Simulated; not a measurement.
## YHSe: enthalpy against pressure

YHSe, P-6m2, a = 3.844 Å, c = 3.917 Å. The structure is a Materials Project entry; whether it is the stable form wasn't checked. The program: PBE, PAW, 420 eV, Γ-centred 9×9×8 mesh on 3 atoms, Gaussian smearing 0.02 eV; no spin polarisation. Cell and atoms are relaxed at each pressure, and no other structure is tried, so the rows at high pressure may lie past a change of phase. y is the enthalpy over the state at zero pressure; there V0 = 16.710 Å³/atom. The pressures are the targets, met within 0.06 GPa.

```tsv
P (GPa)	y (eV/atom)
-2.0	-0.2112
0.0	0.0000
2.0	0.2061
5.0	0.5070
10.0	?
20.0	1.8994
40.0	3.5625
```

Problem. Fit y = c1 P + c2 P² + c3 P³ to the other rows, say what c1 and c2 mean, and predict the missing value.

Solution. Least squares on the rows shown. y = 0.10410 P − 0.00053769 P² + 4.0420×10⁻⁶ P³. Since dH/dP = V, c1 is V0: 0.10410 eV/GPa × 160.2 = 16.677 Å³ against 16.710; c2 = −V0/(2B0) gives B0 = 97 GPa, where a Birch–Murnaghan fit to the volumes of the same runs (not shown) gives 82 GPa: a cubic over this range folds the higher terms into c2. At P = 10.0 the fit asked for gives 0.9913 eV/atom. The run gave 0.9896 eV/atom, so the fit is 0.0017 eV/atom too high, 0.045 % of the span of the series, against an rms of 0.0005 eV/atom on the fitted rows. With a term in P⁴ added, a fit to the same known rows predicts 0.9892 eV/atom, so most of the miss is curvature that the known rows already hold.

Timing: 14 of the runs behind this (inputs of 3 atoms) took 7.5 to 42 s of wall time each (median 16 s), on 1 to 4 threads of Arm Neoverse V2 (where recorded). Of these: PBE cell relaxation, 7.5 s on 4 threads. Some hosts were shared, and the program was a development build.
